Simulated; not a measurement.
**RaF2 under changes of volume**

One of the cells (21.950 Å³/atom); the others are scaled copies at fixed shape and fractional positions:

```
CELL_PARAMETERS angstrom
0.00000 3.20509 3.20509
3.20509 0.00000 3.20509
3.20509 3.20509 0.00000
ATOMIC_POSITIONS crystal
Ra 0.00000 0.00000 0.00000
F 0.75000 0.75000 0.75000
F 0.25000 0.25000 0.25000
```

```yaml
Program: an electronic-structure code
Functional: BLYP
Potentials_or_basis: built-in PAW earlier set
Cutoff: 1300 eV
Density_cutoff: 6500 eV
k_mesh: 7 × 7 × 7
Occupations: fermi-dirac, width 0.05 eV
Spin: collinear spin, program default start
```

```csv
volume (Å³/atom),energy over the lowest point (meV/atom),pressure (GPa),gap on the mesh (eV)
20.659,?,?,?
21.089,29.21,5.2,6.23
21.519,17.12,3.8,6.16
21.950,8.45,2.6,6.09
22.380,2.85,1.6,6.02
22.810,0.00,0.6,5.94
```

Question: What does the run at 20.659 Å³/atom give?

Answer: Energy over the lowest point 45.11 meV/atom; pressure 6.7 GPa; gap on the mesh 6.30 eV.

Worked out: A Birch-Murnaghan fit of order 3 (a polynomial in V^(-2/3)) to the other rows has its minimum at 23.10 Å³/atom, just outside them, with B0 = V·E''(V) = 45 GPa and B' = 5.0. It gives 45.13 meV/atom at 20.659 Å³/atom, against the run's 45.11, and -dE/dV = 6.7 GPa, against 6.7. A straight line through the other rows of the gap, of slope -3.67 eV per unit of ln V, extrapolates to 6.31 eV, against the run's 6.30.

Energies are extrapolated to zero smearing.

Caveats: odd divisions of the mesh miss points on the zone boundary, where band edges often lie, so the gap on the mesh can be too wide; spin-orbit coupling is left out, which moves the levels of the heavy elements; the PAW data sets come from PBE, with cores solved anew for the run's functional, which leaves a small shift of forces and pressure.

A mesh can miss the band edges.

Run times: 6 timed runs behind this (BLYP single point; inputs of 3 atoms) took 5.5 to 8.7 s of wall time each (median 7 s), on 2 threads of Arm Neoverse V2. Launch command: `dft run input.yaml --threads 2 --pin off --max-ram 5120MiB --backend cpu --events-out ev --progress --plain --runs-dir out`. The hosts were shared, so the times are rough. The program was a development build.
